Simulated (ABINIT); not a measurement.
# SbAs (R-3m) in ABINIT: equation of state

Aim: energy against volume of SbAs in PBE, for its equilibrium volume and stiffness.

Program: ABINIT 10.8.3 (patched build). These are calculated values, not measurements. Logs are shortened: lines on timing, memory, paths and dates and some standing lists are left out, and cuts for length are marked. The log counts tension as positive stress, the text compression.

### 1 The structure

The structure is trigonal, space group R-3m (No. 166). Conventional cell: a = 4.025 Å, b = 4.025 Å, c = 10.837 Å, α = 90.00°, β = 90.00°, γ = 120.00°. Around Sb (site symmetry -3m) lie 6 As at 2.94 Å. Around As (site symmetry -3m) lie 6 Sb at 2.94 Å.

Measurements of this composition are mostly on another form, of space group No. 160.

### 2 Equation of state, PBE

run.abi

```
# Datasets: one volume each
ndtset 7
getwfk -1
scalecart1 3*0.9795861087
scalecart2 3*0.9864848297
scalecart3 3*0.9932883884
scalecart4 3*1.0000000000
scalecart5 3*1.0066227096
scalecart6 3*1.0131594038
scalecart7 3*1.0196128224

# Pseudopotentials
pp_dirpath "./"
pseudos "Sb.GGA_PBE-JTH.xml, As.GGA_PBE-JTH.xml"

# Structure
acell 8.117138622 8.117138622 8.117138622
rprim
     0.4685821488     0.2705360297     0.8409762342
    -0.4685821488     0.2705360297     0.8409762342
     0.0000000000    -0.5410720595     0.8409762342
ntypat 2
znucl 51 33
natom 2
typat 1 2
xred
     0.5000000000     0.5000000000     0.5000000000
     0.0000000000     0.0000000000     0.0000000000

# Plane-wave basis
ecut 435.382180 eV
pawecutdg 32.0

# k points
kptopt 1
ngkpt 8 8 8
nshiftk 1
shiftk 0.0 0.0 0.0

# Exchange and correlation
ixc 11

# Bands and occupations
nband 19
occopt 3
tsmear 0.05 eV

# SCF cycle
nstep 100
tolvrs 1.0e-9

# Output
iomode 3
prtwf 1
prtden 0
prteig 0
prtebands 0
enunit 2
```

Potentials or basis: JTH PAW PBE v2.0.

The run is started by

```sh
abinit run.abi > log 2>&1
```

run.abo:

```text
.Version 10.8.3 of ABINIT
 DATASET    1 : space group R-3 m (#166); Bravais hR (rhombohedral)
================================================================================
 Values of the parameters that define the memory need for DATASET  1.
     intxc =       0    ionmov =       0      iscf =      17    lmnmax =      18
     lnmax =       6     mgfft =      30  mpssoang =       3    mqgrid =    3001
     natom =       2  nloc_mem =       2    nspden =       1   nspinor =       1
    nsppol =       1      nsym =      12    n1xccc =       1    ntypat =       2
    occopt =       3   xclevel =       2
       mpw =        1008          nfft =       27000          nkpt =          65
 PAW method is used; the additional fine FFT grid is defined by:
   mgfftf=        45    nfftf =     91125
================================================================================
================================================================================
[... 71 lines left out ...]
 DATASET    7 : space group R-3 m (#166); Bravais hR (rhombohedral)
================================================================================
 Values of the parameters that define the memory need for DATASET  7.
     intxc =       0    ionmov =       0      iscf =      17    lmnmax =      18
     lnmax =       6     mgfft =      30  mpssoang =       3    mqgrid =    3001
     natom =       2  nloc_mem =       2    nspden =       1   nspinor =       1
    nsppol =       1      nsym =      12    n1xccc =       1    ntypat =       2
    occopt =       3   xclevel =       2
       mpw =        1118          nfft =       27000          nkpt =          65
 PAW method is used; the additional fine FFT grid is defined by:
   mgfftf=        45    nfftf =     91125
================================================================================
================================================================================

--------------------------------------------------------------------------------
------------- Echo of variables that govern the present computation ------------
--------------------------------------------------------------------------------
 -outvars: echo values of preprocessed input variables --------
            acell      8.1171386220E+00  8.1171386220E+00  8.1171386220E+00 Bohr
              amu      1.21753000E+02  7.49215900E+01
             ecut      1.60000000E+01 Hartree
           enunit           2
           getwfk          -1
                       outvar_i_n : Printing only first  50 k-points.
              ixc          11
           jdtset        1    2    3    4    5    6    7
                       outvar_i_n : Printing only first  50 k-points.
         kptrlatt        8    0    0      0    8    0      0    0    8
          kptrlen1     5.96144172E+01
          kptrlen2     6.00342509E+01
          kptrlen3     6.04482933E+01
          kptrlen4     6.08567401E+01
          kptrlen5     6.12597766E+01
[... 76 lines left out ...]

================================================================================

 chkinp: Checking input parameters for consistency, jdtset=   1.

 chkinp: Checking input parameters for consistency, jdtset=   2.
[... 40 lines left out ...]
 getcut: wavevector=  0.0000  0.0000  0.0000  ngfft=  45  45  45
         ecut(hartree)=     32.000   => boxcut(ratio)=   2.17359

--- Pseudopotential description ------------------------------------------------
- pspini: atom type   1  psp file is ./Sb.GGA_PBE-JTH.xml
 Pseudopotential format is: paw10
 basis_size (lnmax)=  6 (lmn_size= 18), orbitals=   0   0   1   1   2   2
 Spheres core radius: rc_sph= 2.40089151
 Shapefunction is BESSEL type: shapef(r,l)=aa(1,l)*jl(q(1,l)*r)+aa(2,l)*jl(q(2,l)*r)
 Radius for shape functions =  2.00542650
 Compensation charge density is not taken into account in XC energy/potential

- pspini: atom type   2  psp file is ./As.GGA_PBE-JTH.xml
 Pseudopotential format is: paw10
 basis_size (lnmax)=  6 (lmn_size= 18), orbitals=   0   0   1   1   2   2
 Spheres core radius: rc_sph= 2.10391912
 Shapefunction is BESSEL type: shapef(r,l)=aa(1,l)*jl(q(1,l)*r)+aa(2,l)*jl(q(2,l)*r)
 Radius for shape functions =  1.70360438
 Compensation charge density is not taken into account in XC energy/potential

   1.47057955E+03                                ecore*ucvol(ha*bohr**3)
--------------------------------------------------------------------------------

[... 1311 lines left out ...]
-Cartesian components of stress tensor (GPa)         [Pressure= -4.3956E+00 GPa]
- sigma(1 1)=  3.06639117E+00  sigma(3 2)=  1.31628756E-08
- sigma(2 2)=  3.06639120E+00  sigma(3 1)=  0.00000000E+00
- sigma(3 3)=  7.05411981E+00  sigma(2 1)=  0.00000000E+00

== END DATASET(S) ==============================================================
================================================================================

 -outvars: echo values of variables after computation  --------
            acell      8.1171386220E+00  8.1171386220E+00  8.1171386220E+00 Bohr
           etotal1    -1.9647827052E+02
           etotal2    -1.9647881338E+02
           etotal3    -1.9647899650E+02
           etotal4    -1.9647885867E+02
           etotal5    -1.9647843620E+02
           etotal6    -1.9647776242E+02
           etotal7    -1.9647686295E+02
            fcart1    -0.0000000000E+00 -0.0000000000E+00 -0.0000000000E+00
                      -0.0000000000E+00 -0.0000000000E+00 -0.0000000000E+00
            fcart2    -0.0000000000E+00 -0.0000000000E+00 -0.0000000000E+00
                      -0.0000000000E+00 -0.0000000000E+00 -0.0000000000E+00
            fcart3    -0.0000000000E+00 -0.0000000000E+00 -0.0000000000E+00
                      -0.0000000000E+00 -0.0000000000E+00 -0.0000000000E+00
            fcart4    -0.0000000000E+00 -0.0000000000E+00 -0.0000000000E+00
                      -0.0000000000E+00 -0.0000000000E+00 -0.0000000000E+00
            fcart5    -0.0000000000E+00 -0.0000000000E+00 -0.0000000000E+00
                      -0.0000000000E+00 -0.0000000000E+00 -0.0000000000E+00
[... 38 lines left out ...]
                       4.4739704968E-13  0.0000000000E+00  0.0000000000E+00
           xangst1    -1.6103441146E-17 -2.1038567640E-10  5.3078873264E+00
                       0.0000000000E+00  0.0000000000E+00  0.0000000000E+00
           xangst2     0.0000000000E+00 -2.1186785285E-10  5.3452680461E+00
                       0.0000000000E+00  0.0000000000E+00  0.0000000000E+00
           xangst3     0.0000000000E+00 -2.1332884006E-10  5.3821331289E+00
                       0.0000000000E+00  0.0000000000E+00  0.0000000000E+00
           xangst4     0.0000000000E+00 -2.1477034165E-10  5.4184999963E+00
                       0.0000000000E+00  0.0000000000E+00  0.0000000000E+00
           xangst5     0.0000000000E+00 -2.1619283282E-10  5.4543851482E+00
                       0.0000000000E+00  0.0000000000E+00  0.0000000000E+00
           xangst6    -8.6011479516E-18 -2.1759650079E-10  5.4898042257E+00
                       0.0000000000E+00  0.0000000000E+00  0.0000000000E+00
           xangst7    -7.1590661333E-18 -2.1898228051E-10  5.5247720744E+00
                       0.0000000000E+00  0.0000000000E+00  0.0000000000E+00
             xred      5.0000000000E-01  5.0000000000E-01  5.0000000000E-01
                       0.0000000000E+00  0.0000000000E+00  0.0000000000E+00
 Calculation completed.
```

Run time: 4.5 min. Hardware: 1 thread of Arm Neoverse V1, shared host; peak memory 0.17 GiB.

Results:

```
Equilibrium volume                        : 24.87 Å³/atom
Bulk modulus at fixed shape and positions : 67 GPa
Pressure derivative of the bulk modulus   : 4.8
```

Energy against volume, from the lowest point:
| volume (Å³/atom) | energy (meV/atom) |
| --- | --- |
| 23.826 | 9.88 |
| 24.333 | 2.49 |
| 24.840 | 0.00 |
| 25.347 | 1.88 |
| 25.854 | 7.62 |
| 26.361 | 16.79 |
| 26.868 | 29.03 |

Caveat: pressures at fixed basis lie under the slope of the energies; the cell was scaled at fixed shape and fractional positions, which overstates the stiffness of a crystal with free parameters, most of all of layers and chains.
